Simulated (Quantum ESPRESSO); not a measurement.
# SiC (Moissanite 3C) in Quantum ESPRESSO: the effect of functional

Crystal: SiC (Moissanite 3C).

```
Si C
1.0
     0.00000    2.17900    2.17900
     2.17900    0.00000    2.17900
     2.17900    2.17900    0.00000
Si C
1 1
Cartesian
  0.0000 0.0000 0.0000
  3.2685 3.2685 3.2685
```

Alike in all runs:

| Quantity | Value |
| --- | --- |
| Program | Quantum ESPRESSO 7.5 |
| Task | phonons |
| Cutoff | 612 eV |
| Density cutoff | 4898 eV |
| k mesh | 6 × 6 × 6, shifted |
| Occupations | fermi-dirac, width 0.05 eV |
| Spin | no spin polarisation |

Each run relaxes the cell or the atoms first.

```tsv
functional	potentials or basis	relaxed volume (Å³/atom)	dielectric constant (mean)	highest phonon frequency (cm⁻¹)
LDA	GBRV 1.5 LDA	?	?	?
revPBE	GBRV 1.5 PBE	10.53	6.96	773
BLYP	GBRV 1.5 PBE	10.78	6.80	756
WC	GBRV 1.5 PBE	10.39	7.07	785
vdW-DF-cx	GBRV 1.5 PBE	10.41	7.02	785
```

What does the run with functional LDA give?

Relaxed volume 10.14 Å³/atom; dielectric constant 6.92 mean; highest phonon frequency 798 cm⁻¹.

Caveats: the potentials were made for another functional, which shifts forces and pressure (some runs); before the sum rule the acoustic modes lie tens of cm⁻¹ from zero, a sign that the density grid also shifts the optical modes (some runs).

Runs at the PBE level aren't shown here.

Wall times: WC phonon run, 53 s; LDA phonon run, 54 s; revPBE phonon run, 58 s; BLYP phonon run, 59 s; vdW-DF-cx phonon run, 4.8 min. They ran on one thread of Arm Neoverse V2. Each time covers all that its run computed. The hosts were shared with other jobs, which can slow a run.
